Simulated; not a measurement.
**NbPd3: pressure against volume**

NbPd3, I4/mmm, a = 3.877 Å, c = 7.966 Å. The structure is a COD entry; whether it is the stable form wasn't checked. The program: PBEsol, PAW, 420 eV, Γ-centred 16×16×16 mesh on 4 atoms, Gaussian smearing 0.10 eV; no spin polarisation. Shape and atoms are relaxed at each volume; pressure is positive in compression.

| V (Å³/atom) | P (GPa) |
| --- | --- |
| 13.174 | 39.82 |
| 13.623 | 27.06 |
| 14.073 | 16.38 |
| 14.522 | 7.45 |
| 14.971 | -0.02 |
| 15.420 | -6.26 |
| 15.869 | ? |
| 16.468 | -17.08 |

Q: Take V0 = 14.971 Å³/atom, count pressures from its P0 = -0.02 GPa, fit the third-order Birch–Murnaghan form to the other rows, and predict the missing pressure.

A: With the Eulerian strain f = ½[(V0/V)^(2/3) − 1] and y = (P − P0)/[3f(1 + 2f)^(5/2)], the form is the line y = B0 + 1.5 B0 (B0′ − 4) f. Rows (f, y): 0.04449, 241.2; 0.03246, 237.6; 0.02105, 234.3; 0.01025, 230.9; -0.00975, 224.1; -0.03078, 216.6. Means f = 0.01129, y = 230.78; Σ(Δf)² = 0.003859, ΣΔfΔy = 1.262; the slope is their ratio. y = 227.1 + 326.9 f GPa, so B0 = 227.1 GPa and B0′ = 4 + 2 × (326.9)/(3 × 227.1) = 4.96. At V = 15.869, f = -0.01905, y = 220.87 and P = -11.47 GPa. The run gave -11.47 GPa, the same to the digits shown.

Wall-clock times with 4 atoms in the input, where recorded: PBEsol fixed-volume relaxation (7 runs), 1.7 to 2.2 min each on one thread of Arm Neoverse V1; PBEsol cell relaxation, 2.4 min on one thread of Arm Neoverse V2. This isn't a like-for-like benchmark. The hosts were shared, and the program was a development build.
